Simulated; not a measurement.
**¹²⁷I nuclear quadrupole resonance in NaIO3**

Cell: a computed structure from the Materials Project (it need not be an observed phase), taken as it stands.

```cif
data_NaIO3
_symmetry_space_group_name_H-M 'Pnma'
_symmetry_Int_Tables_number 62
_cell_length_a 6.3727
_cell_length_b 8.0074
_cell_length_c 5.7129
_cell_angle_alpha 90.000
_cell_angle_beta 90.000
_cell_angle_gamma 90.000
loop_
_atom_site_label
_atom_site_type_symbol
_atom_site_symmetry_multiplicity
_atom_site_Wyckoff_symbol
_atom_site_fract_x
_atom_site_fract_y
_atom_site_fract_z
Na Na 4 b 0.0000 0.0000 0.5000
I I 4 c 0.0090 0.2500 0.0113
O9 O 8 d 0.1648 0.4182 0.1364
O17 O 4 c 0.0944 0.2500 0.7101
```

One atom of each set is listed.

Level of theory: DFT, r2SCAN, plane waves and PAW, scalar-relativistic, 500 eV cutoff, Γ-centred 4×3×4 k-points, Fermi–Dirac smearing 0.02 eV.

¹²⁷I: I = 5/2, Q = -688.2 mb (year-2017 value). Static lattice, zero field.

(1) The simulated lines lie at 136.1, 270.2 MHz. What are |C_Q|, η and |V_zz| at I?

Results:

(1) For I = 5/2 and η = 0 the lines are 3|C_Q|/20 and twice that; η pulls their ratio below 2. Here |C_Q| = 902 MHz, η = 0.08 and |V_zz| = 54.2 × 10²¹ V/m². The calculation gives V_zz negative; the lines don't show the sign. The site has 3 O at 1.80–1.82 Å.

At I V_zz stands upright on the plane through its three neighbours (within 1°).

Without spin–orbit coupling the gradients at and beside I can be off by some per cent, at some sites by more. With these PAW files V_zz is typically within 2 to 3 % of all-electron values, but misses above 10 % occur on I.

The run took 77 s of wall time (77 s of CPU time) and 1.4 GiB at its peak, on 1 thread of Intel Xeon Platinum 8375C CPU @ 2.90GHz (Ice Lake) (x86_64; 16 cores open to the job, memory cap 2.5 GiB, no GPU), a shared host with a load of 0.4 a core.
